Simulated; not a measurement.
**V2O3: no result**

System: V2O3, the coordinates of a database entry, unrelaxed (space group R-3c); the cell holds 10 atoms. Forces or pressure are large there, so the entry is far from the computed equilibrium and may be faulty or of a sample under other conditions, or the chosen U doesn't suit it. Source: COD entry 1532124; the sample's temperature and pressure aren't taken into account, and it need not be the stable phase.

Method: DFT, PBE+U, PAW, plane waves, scalar-relativistic.

```yaml
crystal:
  lattice:
    - [2.47120131, 1.42674874, 4.67203]
    - [-2.47120131, 1.42674874, 4.67203]
    - [0.0, -2.85349748, 4.67203]
  atoms:
    - { symbol: O, position: [0.0698, 0.4302, 0.75] }
    - { symbol: O, position: [0.75, 0.0698, 0.4302] }
    - { symbol: O, position: [0.4302, 0.75, 0.0698] }
    - { symbol: O, position: [0.9302, 0.5698, 0.25] }
    - { symbol: O, position: [0.25, 0.9302, 0.5698] }
    - { symbol: O, position: [0.5698, 0.25, 0.9302] }
    - { symbol: V, position: [0.8467, 0.8467, 0.8467], spin: 2.0 }
    - { symbol: V, position: [0.6533, 0.6533, 0.6533], spin: 2.0 }
    - { symbol: V, position: [0.1533, 0.1533, 0.1533], spin: 2.0 }
    - { symbol: V, position: [0.3467, 0.3467, 0.3467], spin: 2.0 }
magnetization:
  spin_polarized: true
hamiltonian:
  xc: pbe
  pseudopotentials: { kind: paw }
  hubbard: { sites: [{ species: V, l: d, u_eff: 4.0 }] }
basis:
  ecutwfc: 420
kpoints:
  mp_grid: { grid: [4, 4, 4] }
scf:
  occupations: { method: gaussian, width: 0.1 }
  lower_state_search: "off"
  algorithm: density_mixing
  max_iter: 60
  mixing: { algorithm: anderson, ndim: 1, beta: 0.7, preconditioner: kerker }
output:
  forces: true
  stress: true
```

The starting density is a sum of atomic densities.

A static U favours moments and orbital order; the result depends on U and need not be the measured state. Only one magnetic start was run, with no search, so the state need not be the lowest.

Command:
```sh
dft run input.yaml --threads 2 --pin off --max-ram 5120MiB --backend cpu --events-out ev --progress --plain --runs-dir out
```

Time: 32 s on 2 threads of Arm Neoverse V2 (shared host), peak memory 0.46 GiB.

```
SCF iter   1: F=—  HF=-15047.027570 eV  |F-HF|=—  |Δ(HF+E_count)|=         —  Δρ=5.91e-2 (↑5.91e-2 ↓3.76e-2)  dr2=6.03e0  dr2_m=7.67e-1  M=8.000 μB ∫|m|=9.785 μB  β_m=1.00  ethr=3.10e-3  ⟨swp⟩=5.9  Hψ=5120  notcnv=0
SCF iter   2: F=—  HF=-15049.142518 eV  |F-HF|=—  |Δ(HF+E_count)|=    2.11e0  Δρ=3.64e-2 (↑3.64e-2 ↓1.87e-2)  dr2=2.06e0  dr2_m=1.73e-1  M=8.000 μB ∫|m|=9.422 μB  β_m=0.70  ethr=3.10e-3  ⟨swp⟩=2.8  Hψ=3262  notcnv=0  defer=115
SCF iter   3: F=—  HF=-15050.003729 eV  |F-HF|=—  |Δ(HF+E_count)|=   8.61e-1  Δρ=2.34e-2 (↑2.34e-2 ↓1.37e-2)  dr2=7.48e-1  dr2_m=8.47e-2  M=8.000 μB ∫|m|=9.477 μB  β_m=1.00  ethr=2.34e-3  ⟨swp⟩=3.2  Hψ=2741  notcnv=0  defer=115
SCF iter   4: F=—  HF=-15050.582182 eV  |F-HF|=—  |Δ(HF+E_count)|=   5.78e-1  Δρ=1.99e-2 (↑1.99e-2 ↓6.20e-3)  dr2=4.83e-1  dr2_m=5.30e-2  M=8.000 μB ∫|m|=9.030 μB  β_m=0.70  ethr=8.50e-4  ⟨swp⟩=3.0  Hψ=2740  notcnv=0  defer=136
SCF iter   5: F=—  HF=-15050.850952 eV  |F-HF|=—  |Δ(HF+E_count)|=   2.69e-1  Δρ=9.78e-3 (↑9.78e-3 ↓7.33e-3)  dr2=1.20e-1  dr2_m=2.29e-2  M=8.000 μB ∫|m|=8.862 μB  β_m=0.70  ethr=5.48e-4  ⟨swp⟩=2.7  Hψ=2543  notcnv=0  defer=139
SCF iter   6: F=—  HF=-15050.983664 eV  |F-HF|=—  |Δ(HF+E_count)|=   1.33e-1  Δρ=8.76e-3 (↑8.76e-3 ↓1.99e-3)  dr2=7.65e-2  dr2_m=1.60e-2  M=8.000 μB ∫|m|=8.658 μB  β_m=0.70  ethr=1.37e-4  ⟨swp⟩=2.3  Hψ=2392  notcnv=0  defer=164
SCF iter   7: F=—  HF=-15051.029107 eV  |F-HF|=—  |Δ(HF+E_count)|=   4.54e-2  Δρ=3.54e-3 (↑3.54e-3 ↓3.53e-3)  dr2=2.14e-2  dr2_m=5.03e-3  M=8.000 μB ∫|m|=8.563 μB  β_m=0.70  ethr=8.69e-5  ⟨swp⟩=2.0  Hψ=2214  notcnv=0  defer=164
SCF iter   8: F=—  HF=-15051.045596 eV  |F-HF|=—  |Δ(HF+E_count)|=   1.65e-2  Δρ=3.20e-3 (↑3.20e-3 ↓1.08e-3)  dr2=1.18e-2  dr2_m=2.62e-3  M=8.000 μB ∫|m|=8.487 μB  β_m=2.80  ethr=2.43e-5  ⟨swp⟩=2.0  Hψ=2101  notcnv=0  defer=164
Mixer restart at iter 8: flushing history
spin-set hold released at iteration 8 (site moments contracting): the magnetisation degrees of freedom join the quasi-Newton model from the next iteration; the mixer history was flushed
[... 42 iterations left out ...]
SCF iter  51: F=—  HF=-15051.007158 eV  |F-HF|=—  |Δ(HF+E_count)|=    1.24e0  Δρ=1.01e-2 (↑1.01e-2 ↓7.19e-3)  dr2=1.64e-2  dr2_m=6.53e-2  M=8.000 μB ∫|m|=8.410 μB  β_m=2.80  ethr=1.12e-6  ⟨swp⟩=3.0  Hψ=4000  notcnv=0  defer=171
SCF iter  52: F=—  HF=-15050.893591 eV  |F-HF|=—  |Δ(HF+E_count)|=   1.14e-1  Δρ=1.45e-2 (↑1.45e-2 ↓1.38e-2)  dr2=1.43e-3  dr2_m=1.81e-1  M=8.000 μB ∫|m|=8.383 μB  β_m=2.80  ethr=1.12e-6  ⟨swp⟩=3.0  Hψ=3440  notcnv=0  defer=171
SCF iter  53: F=—  HF=-15050.605283 eV  |F-HF|=—  |Δ(HF+E_count)|=   2.88e-1  Δρ=2.42e-2 (↑2.31e-2 ↓2.42e-2)  dr2=3.99e-3  dr2_m=5.05e-1  M=8.000 μB ∫|m|=8.430 μB  β_m=2.06  ethr=1.12e-6  ⟨swp⟩=3.4  Hψ=3848  notcnv=0  defer=171
SCF iter  54: F=—  HF=-15050.630472 eV  |F-HF|=—  |Δ(HF+E_count)|=   2.52e-2  Δρ=2.39e-2 (↑2.18e-2 ↓2.39e-2)  dr2=1.44e-2  dr2_m=4.72e-1  M=8.000 μB ∫|m|=8.347 μB  β_m=2.80  ethr=1.12e-6  ⟨swp⟩=3.7  Hψ=4143  notcnv=0  defer=171
SCF iter  55: F=—  HF=-15049.841465 eV  |F-HF|=—  |Δ(HF+E_count)|=   7.89e-1  Δρ=4.02e-2 (↑3.74e-2 ↓4.02e-2)  dr2=3.39e-2  dr2_m=1.36e0  M=8.000 μB ∫|m|=8.481 μB  β_m=0.75  ethr=1.12e-6  ⟨swp⟩=4.0  Hψ=4315  notcnv=0  defer=171
SCF iter  56: F=—  HF=-15050.969270 eV  |F-HF|=—  |Δ(HF+E_count)|=    1.13e0  Δρ=1.27e-2 (↑1.27e-2 ↓9.53e-3)  dr2=2.35e-2  dr2_m=1.08e-1  M=8.000 μB ∫|m|=8.417 μB  β_m=2.80  ethr=1.12e-6  ⟨swp⟩=3.5  Hψ=3983  notcnv=0  defer=171
SCF iter  57: F=—  HF=-15050.776647 eV  |F-HF|=—  |Δ(HF+E_count)|=   1.93e-1  Δρ=1.90e-2 (↑1.90e-2 ↓1.81e-2)  dr2=2.15e-3  dr2_m=3.10e-1  M=8.000 μB ∫|m|=8.368 μB  β_m=2.80  ethr=1.12e-6  ⟨swp⟩=3.0  Hψ=3649  notcnv=0  defer=171
SCF iter  58: F=—  HF=-15050.248844 eV  |F-HF|=—  |Δ(HF+E_count)|=   5.28e-1  Δρ=3.20e-2 (↑3.11e-2 ↓3.20e-2)  dr2=6.41e-3  dr2_m=9.01e-1  M=8.000 μB ∫|m|=8.455 μB  β_m=1.08  ethr=1.12e-6  ⟨swp⟩=1.0  Hψ=5641  notcnv=0
SCF iter  59: F=—  HF=-15051.055113 eV  |F-HF|=—  |Δ(HF+E_count)|=   8.06e-1  Δρ=3.62e-3 (↑3.62e-3 ↓2.85e-3)  dr2=1.01e-2  dr2_m=6.94e-3  M=8.000 μB ∫|m|=8.391 μB  β_m=2.80  ethr=1.12e-6  ⟨swp⟩=1.0  Hψ=5377  notcnv=0
SCF iter  60: F=—  HF=-15051.043694 eV  |F-HF|=—  |Δ(HF+E_count)|=   1.14e-2  Δρ=5.28e-3 (↑5.28e-3 ↓5.12e-3)  dr2=3.12e-3  dr2_m=2.35e-2  M=8.000 μB ∫|m|=8.406 μB  β_m=2.80  ethr=1.12e-6  ⟨swp⟩=1.0  Hψ=4749  notcnv=0
did not converge after 60 iterations: magnetization_residual = 2.35e-2 (threshold 1.00e-7), under the density mixer `anderson` [...]
```

Problem. Diagnose the failure and say what to change.

Solution. The residual jumps up and down between 1e-02 and 2e+00 eV and makes no net progress. The test that isn't met at the end is that of the magnetisation (residual 2.35e-2 eV). The setting at fault is “linear mixing, β 0.7, Kerker”: with the default settings (MSR1 mixing, preconditioner Kerker) the same cell converges in 21 iterations, ferromagnetic, site moments V7 1.54, V8 1.54, V9 1.54, V10 1.54 μB, total 8.00 μB per cell, a gap of 0.25 eV on the k-mesh. A smaller β wasn't tried. Changes that cure it: a switch to direct minimisation allowed after 20 iterations, with a limit of 60 (34 iterations); mixing history raised to 8 (18 iterations). 
